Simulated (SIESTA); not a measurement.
Crystal: SbAs.

```
CELL_PARAMETERS angstrom
2.03271 1.17359 3.71659
-2.03271 1.17359 3.71659
0.00000 -2.34718 3.71659
ATOMIC_POSITIONS crystal
Sb 0.77090 0.77090 0.77090
As 0.22910 0.22910 0.22910
```

The cell is a database's computed one.

```yaml
Program: SIESTA 5.4.2
Task: single point
Functional: PBEsol
Potentials_or_basis: PseudoDojo 0.4 standard (PBEsol files)
Basis: DZP (energy shift 0.003 Ry; two zetas on semicore shells)
Grid_cutoff: 500 Ry
Energy_shift: 0.003 Ry
k_mesh: 8 × 8 × 8
Occupations: fermi-dirac, width 0.05 eV
Spin: no spin polarisation
```

On this cell: pressure -0.5 GPa; largest force 0.429 eV/Å; band gap on the k mesh none (metal or under the smearing width).

The same run follows on a disturbed copy (atoms moved at random, drawn with an rms of 0.05 Å):

```
Sb As
1.0
     2.03271    1.17359    3.71659
    -2.03271    1.17359    3.71659
     0.00000   -2.34718    3.71659
Sb As
1 1
Direct
  0.77321 0.74806 0.78539
  0.22505 0.23383 0.22833
```

Task: What changes?

Result: The energy (extrapolated to zero smearing) moves by +4.5 meV/atom; pressure -0.8 GPa; largest force 0.513 eV/Å; band gap on the k mesh none (metal or under the smearing width).

Forces in eV/Å, atoms in the order of the input:
```
Sb  -0.293  0.236 -0.349
As   0.293 -0.236  0.349
```

Stress tensor (GPa, compression positive):
```
 0.44 -0.70  1.33
-0.70 -0.64 -1.10
 1.33 -1.10 -2.15
```

Caveats: the basis of atomic orbitals isn't converged, which shifts pressures, moduli and gaps.

Of two timed runs behind this (PBEsol single point; inputs of 2 atoms), the shorter took 26 s of wall time and the longer 28 s, on one thread of Arm Neoverse V2. Launch command of the longer: `siesta SbAs.fdf > SbAs.out 2>&1`. The hosts were shared with other jobs, which can slow a run.
